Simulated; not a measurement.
CF4 on the (111) surface of HfO₂, space group Fm-3m (No. 225) (top face towards +c; held atoms: 1, 2, 3, 4, 5, 6, 7, 8, 9, 10, 11, 12, 13, 14, 15, 16), one molecule per 44.6 Å². Starting structure (flat, lowest atom F over a top Hf site; the molecule's atoms stand last):

```
CELL_PARAMETERS angstrom
7.17414 0.00000 0.00000
-3.58707 6.21299 0.00000
0.00000 0.00000 27.44088
ATOMIC_POSITIONS crystal
O 0.50000 0.50000 0.29154
O 0.50000 0.00000 0.29154
O 0.00000 0.50000 0.29154
O 0.00000 0.00000 0.29154
Hf 0.33333 0.16667 0.31822
Hf 0.33333 0.66667 0.31822
Hf 0.83333 0.16667 0.31822
Hf 0.83333 0.66667 0.31822
O 0.66667 0.33333 0.34490
O 0.66667 0.83333 0.34490
O 0.16667 0.33333 0.34490
O 0.16667 0.83333 0.34490
O 0.83333 0.66667 0.39827
O 0.83333 0.16667 0.39827
O 0.33333 0.66667 0.39827
O 0.33333 0.16667 0.39827
Hf 0.66667 0.33333 0.42469
Hf 0.66667 0.83333 0.42469
Hf 0.16667 0.33333 0.42469
Hf 0.16667 0.83333 0.42469
O 0.00000 0.50000 0.45180
O 0.00000 0.00000 0.45180
O 0.50000 0.50000 0.45180
O 0.50000 0.00000 0.45180
O 0.16667 0.83333 0.50330
O 0.16667 0.33333 0.50330
O 0.66667 0.83333 0.50330
O 0.66667 0.33333 0.50330
Hf 0.00000 0.50000 0.53011
Hf 0.00000 0.00000 0.53011
Hf 0.50000 0.50000 0.53011
Hf 0.50000 0.00000 0.53011
O 0.33333 0.66667 0.55913
O 0.33333 0.16667 0.55913
O 0.83333 0.66667 0.55913
O 0.83333 0.16667 0.55913
F 0.46042 0.87779 0.71068
C 0.53496 0.05945 0.68196
F 0.42669 0.16730 0.69381
F 0.75273 0.19271 0.68990
F 0.50000 0.00000 0.63347
```

Level of theory: DFT PBE+D3(BJ), scalar-relativistic, plane waves, PAW. Settings: cutoff 420 eV, Γ-centred mesh 3×3×1 on the computed 41-atom cell, Gaussian smearing of 0.05 eV; no spin polarisation. The cell repeats along c with a dipole correction in the vacuum.

E_ads is per molecule, from the clean relaxed slab and the free relaxed molecule; negative means bound; no zero-point or thermal terms, forces under 0.04 eV/Å, and the free molecule is spin-polarised where open-shell. Heights count from the highest slab atom.

(1) What does it relax to?

Each end is the local minimum that its start leads to.

## Answers

(1) E_ads = -0.18 eV; the molecule stays whole. Final structure after 39 steps:

```xyz
41
Lattice="7.1741 0.0000 0.0000 -3.5871 6.2130 0.0000 0.0000 0.0000 27.4409" Properties=species:S:1:pos:R:3 pbc="T T T"
O     1.7935    3.1065    8.0000
O     3.5871    0.0000    8.0000
O    -1.7935    3.1065    8.0000
O     0.0000    0.0000    8.0000
Hf    1.7935    1.0355    8.7322
Hf    0.0000    4.1420    8.7322
Hf    5.3806    1.0355    8.7322
Hf    3.5871    4.1420    8.7322
O     3.5871    2.0710    9.4644
O     1.7935    5.1775    9.4644
O     0.0000    2.0710    9.4644
O    -1.7935    5.1775    9.4644
O     3.5871    4.1420   10.9288
O     5.3806    1.0355   10.9288
O     0.0000    4.1420   10.9288
O     1.7935    1.0355   10.9288
Hf    3.5872    2.0717   11.6561
Hf    1.7948    5.1774   11.6539
Hf   -0.0001    2.0706   11.6510
Hf   -1.7944    5.1773   11.6546
O    -1.8016    3.1084   12.3995
O    -0.0002   -0.0064   12.4028
O     1.8014    3.1089   12.3985
O     3.5881    0.0025   12.3902
O    -1.7763    5.1824   13.8130
O     0.0009    2.0770   13.7948
O     1.7776    5.1810   13.8139
O     3.5860    2.0575   13.8210
Hf   -1.7883    3.1047   14.5479
Hf    0.0011    0.0056   14.5518
Hf    1.7870    3.1046   14.5464
Hf    3.5890   -0.0041   14.5394
O     0.0008    4.1252   15.3499
O     1.7721    1.0407   15.3443
O     3.5890    4.1497   15.3287
O     5.4003    1.0419   15.3431
F     3.5331    1.0093   19.7722
C     2.9821    1.0341   18.5553
F     1.6569    0.9238   18.6636
F     3.2927    2.1846   17.9515
F     3.4601    0.0056   17.8370
```

The reference crystal is the fluorite-type form of HfO2, which isn't its usual structure.

Wall-clock times, where recorded: PBE+D3(BJ) cell relaxation (3 atoms), 2.6 s on 4 threads; PBE+D3(BJ) single point (3 runs, 5 to 41 atoms), 1.4 to 20 s each on 8 threads; PBE+D3(BJ) relaxation (3 runs, 36 to 41 atoms), 53 s to 8.7 min each on 8 threads. They ran on AMD EPYC 9R45 (Zen 5) or Intel Xeon Platinum 8488C (Sapphire Rapids). Launch command of the longest: `dft run input.yaml --threads 8 --pin off --max-ram 20480MiB --backend cpu --events-out ev --progress --plain --runs-dir out`. The times give a sense of scale, and aren't a controlled comparison. The hosts were shared with other jobs. The program was a development build.
